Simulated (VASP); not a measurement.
The system is SiC (Moissanite 3C).

```
Si C
1.0
     0.00000    2.17900    2.17900
     2.17900    0.00000    2.17900
     2.17900    2.17900    0.00000
Si C
1 1
Direct
  0.00000 0.00000 0.00000
  0.75000 0.75000 0.75000
```

Base run:

* Program: VASP 6.6.1
* Functional: TPSS
* Potentials or basis: VASP PAW PBE potentials, release 64 (Si, C)
* Cutoff: 520 eV
* k mesh: 10 × 10 × 10
* Occupations: fermi-dirac, width 0.05 eV
* Spin: no spin polarisation

Its results: band gap on the k mesh 1.31 eV, indirect (least direct gap 4.50 eV).

Task: After a change of settings the same cell gave: band gap on the k mesh 2.34 eV, indirect (least direct gap 5.53 eV). Which change was it?
A. functional from TPSS to PBEsol; further incar settings from ALGO = Normal; EDIFF = 1e-06 to ALGO = Normal; EDIFF = 1e-08; IBRION = 8
B. functional from TPSS to TB-mBJ; further incar settings from ALGO = Normal; EDIFF = 1e-06 to ALGO = Normal; EDIFF = 1e-07
C. functional from TPSS to rSCAN; further incar settings from ALGO = Normal; EDIFF = 1e-06 to ALGO = Normal; EDIFF = 1e-06; NBANDS = 11
D. functional from TPSS to r2SCAN; further incar settings from ALGO = Normal; EDIFF = 1e-06 to ALGO = Normal; EDIFF = 1e-07; NBANDS = 11

Result: B.

Time and hardware: 11 timed runs behind this (inputs of 2 atoms) needed 5.6 s to 2.9 min of wall time each (median 57 s), on one MPI rank of various Intel Xeon processors. Among them: PBE single point, 5.6 s; TPSS band structure, 57 s; r2SCAN band structure, 62 s; rSCAN band structure, 68 s. This isn't a like-for-like benchmark. The hosts were shared, so the times are rough.
